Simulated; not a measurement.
The system is SnP.

```xyz
2
Lattice="-1.9203 1.9203 3.0350 1.9203 -1.9203 3.0350 1.9203 1.9203 -3.0350" Properties=species:S:1:pos:R:3 pbc="T T T"
Sn    0.0000    0.0000    0.0037
P     0.0000    0.0000    3.4684
```

The cell comes from a database or a generator and needn't be the stable form of this composition.

```yaml
Program: an electronic-structure code
Task: single point
Functional: PBE
Potentials_or_basis: built-in PAW
Cutoff: "420 eV (not typed: the program's choice for these potentials)"
k_mesh: 10 × 10 × 10
Occupations: fermi-dirac, width 0.05 eV
Spin: no spin polarisation
```

On this cell: pressure 1.5 GPa; largest force 0.127 eV/Å; band gap on the k mesh none (metal or under the smearing width).

The same run follows on a disturbed copy (atoms moved at random, drawn with an rms of 0.05 Å):

```
Sn P
1.0
    -1.92034    1.92034    3.03504
     1.92034   -1.92034    3.03504
     1.92034    1.92034   -3.03504
Sn P
1 1
Direct
  0.98852 0.01258 0.00128
  0.57752 0.56686 0.99011
```

What does the disturbed cell give?

The energy (extrapolated to zero smearing) moves by +13.5 meV/atom; pressure 2.1 GPa; largest force 0.508 eV/Å; band gap on the k mesh none (metal or under the smearing width).

Forces on the atoms (eV/Å):
```
Sn  -0.313  0.168  0.364
P    0.313 -0.168 -0.364
```

Stress tensor (GPa, compression positive):
```
 1.70 -0.54 -0.24
-0.54  1.71  0.11
-0.24  0.11  3.04
```

Run times: of two timed runs behind this (PBE single point; inputs of 2 atoms), the shorter took 6.2 s of wall time and the longer 38 s, on one thread of Intel Xeon at 2.3 GHz. Launch command: `dft run input.yaml --threads 1 --pin off --max-ram 3584MiB --backend cpu --events-out ev --progress --plain --runs-dir out`. The hosts were shared with other jobs. The program was a development build.
